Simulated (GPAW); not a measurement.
Input of a GPAW 26.7.0 run:

run.py

```python
import numpy as np
from ase.dft.bandgap import bandgap
from ase.io import write
from ase.spacegroup import crystal
from gpaw import GPAW, PW
from gpaw.spinorbit import soc_eigenstates

# Ga 2b
# P 2b
atoms = crystal(['Ga', 'P'],
                basis=[[0.3333333333, 0.6666666667, 0.00005449],
                       [0.3333333333, 0.6666666667, 0.37394551]],
                spacegroup=186, setting=1,  # P6_3mc
                cellpar=[3.84171888, 3.84171888, 6.33293273, 90.0, 90.0, 120.0],
                primitive_cell=True)

calc = GPAW(mode=PW(600),
            xc={'name': 'BEEF-vdW', 'backend': 'libvdwxc'},
            kpts={'size': (6, 6, 3), 'gamma': True},
            occupations={'name': 'fermi-dirac', 'width': 0.05},
            nbands=18,
            convergence={'density': 1e-05, 'energy': 1e-05},
            maxiter=150,
            txt='gpaw.txt')
atoms.calc = calc
energy = atoms.get_potential_energy()
forces = atoms.get_forces()
calc.write('gs.gpw')
write('result.traj', atoms)
print(f'Energy: {energy:.6f} eV')
print('Forces (eV/A):')
print(forces.round(4))
print('Fermi level:', round(calc.get_fermi_level(), 4), 'eV')
print(f'Gap: {bandgap(calc)[0]:.4f} eV, direct: {bandgap(calc, direct=True)[0]:.4f} eV')

path = atoms.cell.bandpath('GMKGALHA,LM,KH', npoints=60, eps=1e-4)
bs_calc = calc.fixed_density(kpts=path, symmetry='off', nbands=33,
                             convergence={'bands': 'CBM+6.0', 'eigenstates': 1e-6}, txt='bands.txt')
bs = bs_calc.band_structure()
bs.write('bs.json')
print(f'Gap on the path: {bandgap(bs_calc)[0]:.4f} eV')

soc = soc_eigenstates(bs_calc, theta=0, phi=0)
np.savetxt('soc_bands.dat', soc.eigenvalues(), fmt='%.4f')
mesh = soc_eigenstates('gs.gpw', theta=0, phi=0)
np.savetxt('soc_mesh.dat', mesh.eigenvalues(), fmt='%.4f')
print('Fermi level with spin-orbit coupling:', round(mesh.fermi_level, 4), 'eV')
```

Potentials or basis: GPAW PAW data sets (gpaw-data 1.2.1), pw.

Command:

```console
$ OMP_NUM_THREADS=1 python run.py
```

What does it give for the largest force?

0.025 eV/Å.

Estimate the band gap on the k mesh.

1.52 eV, direct.

Estimate the band gap along the path.

1.52 eV, direct.

Levels at the corners of the path, in eV from the valence-band top:
```
point  band 14  band 15  band 16  band 17  band 18  band 19
    Γ    -0.05     0.00     0.00     1.52     1.52     1.97
    M    -2.41    -1.20    -1.20     1.67     1.67     3.00
    K    -3.04    -2.82    -2.82     2.36     2.36     5.00
    Γ    -0.05     0.00     0.00     1.52     1.52     1.97
    A    -0.67    -0.67    -0.67     2.29     2.29     2.29
    L    -2.06    -2.06    -2.06     1.81     1.81     1.81
    H    -1.73    -1.71    -1.71     2.62     2.62     2.63
    A    -0.67    -0.67    -0.67     2.29     2.29     2.29
    L    -2.06    -2.06    -2.06     1.81     1.81     1.81
    M    -2.41    -1.20    -1.20     1.67     1.67     3.00
    K    -3.04    -2.82    -2.82     2.36     2.36     5.00
    H    -1.73    -1.71    -1.71     2.62     2.62     2.63
```

Caveat: spin-orbit coupling was added after a scalar SCF, so levels and gaps hold it while energy, forces, pressure and moments don't; this program's spin-orbit splittings come out too wide for heavy elements; the PAW data sets were made with another functional, which shifts forces and pressure a little.

Timing: the BEEF-vdW band structure behind this (4 atoms in its input) took 52 s on one thread of Arm Neoverse V2. The host was shared with other jobs, which can slow a run.
